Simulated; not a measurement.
What does the program print for the nuclei with this input?

The cell is a computed structure from the Materials Project (it need not be an observed phase).

```yaml
crystal:
  lattice:
    - [0.0, 6.920789, 12.163254]
    - [2.806316, 0.0, 12.163254]
    - [2.806316, 6.920789, 0.0]
  atoms:
    - { symbol: Rb, position: [0.822488, 0.822488, 0.177512] }
    - { symbol: Rb, position: [0.177512, 0.177512, 0.822488] }
    - { symbol: Rb, position: [0.427512, 0.427512, 0.072488] }
    - { symbol: Rb, position: [0.072488, 0.072488, 0.427512] }
    - { symbol: Ta, position: [0.0, 0.0, 0.0] }
    - { symbol: Ta, position: [0.25, 0.25, 0.25] }
    - { symbol: Cu, position: [0.5, 0.5, 0.5] }
    - { symbol: Cu, position: [0.75, 0.75, 0.75] }
    - { symbol: S, position: [0.533839, 0.859229, 0.157158] }
    - { symbol: S, position: [0.449774, 0.157158, 0.859229] }
    - { symbol: S, position: [0.800226, 0.092842, 0.390771] }
    - { symbol: S, position: [0.716161, 0.390771, 0.092842] }
    - { symbol: S, position: [0.390771, 0.716161, 0.800226] }
    - { symbol: S, position: [0.092842, 0.800226, 0.716161] }
    - { symbol: S, position: [0.157158, 0.449774, 0.533839] }
    - { symbol: S, position: [0.859229, 0.533839, 0.449774] }
kpoints:
  mp_grid: { grid: [6, 6, 6] }
scf:
  occupations: { method: fermi_dirac, width: 0.02 }
hamiltonian:
  xc: pbe
  pseudopotentials: { kind: paw }
output:
  forces: true
  stress: true
  populations: true
  efg:
    quadrupole_moments_barn: { Rb: 0.1335, Ta: 3.17, Cu: -0.22, S: -0.0694 }
    contact_densities: true
  write_density: true
  write_potential: true
  elf: true
  volumetric_format: npy
```

```sh
dft run input.yaml --threads 1 --pin off --max-ram 2560MiB --backend cpu --events-out ev --progress --plain --runs-dir out
```

Of the output, the block on the nuclei alone is shown; the set-up, the SCF iterations, energies, forces and stress are cut. One atom of each set with nearly equal values is shown.

```
--- PAW observables at the nuclei: V_zz in 10²¹ V/m², potentials from the cell's mean, atoms counted from 1 ---
  atom   1  Rb V_zz =    +1.029152   η = 0.9007   by run symmetry: allowed   C_q = +3.3221 MHz
            electrostatic potential = -5304.404233 V   contact ρ = 361969.331886 e/Å³
  atom   5  Ta V_zz =   -10.641369   η = 0.5655   by run symmetry: allowed   C_q = -815.6637 MHz
            electrostatic potential = -14482.020795 V   contact ρ = 8154548.986361 e/Å³
  atom   7  Cu V_zz =    -0.938494   η = 0.6354   by run symmetry: allowed   C_q = +4.9924 MHz
            electrostatic potential = -3752.110294 V   contact ρ = 147550.990621 e/Å³
  atom   9  S  V_zz =    +4.684380   η = 0.2229   by run symmetry: allowed   C_q = -7.8608 MHz
            electrostatic potential = -1631.720336 V   contact ρ = 19767.495236 e/Å³
```

Hardware: 1 thread of Intel Xeon Platinum 8488C (Sapphire Rapids) (x86_64; 48 cores open to the job, memory cap 2.5 GiB, no GPU), a shared host with a load of 0.3 a core. Wall time 2.8 min, CPU time 2.8 min, peak memory 1.7 GiB.

Without spin–orbit coupling the gradients at and beside Ta can be off by some per cent, at some sites by more. With these PAW files V_zz is typically within 2 to 3 % of all-electron values, but misses above 10 % occur on Ta.
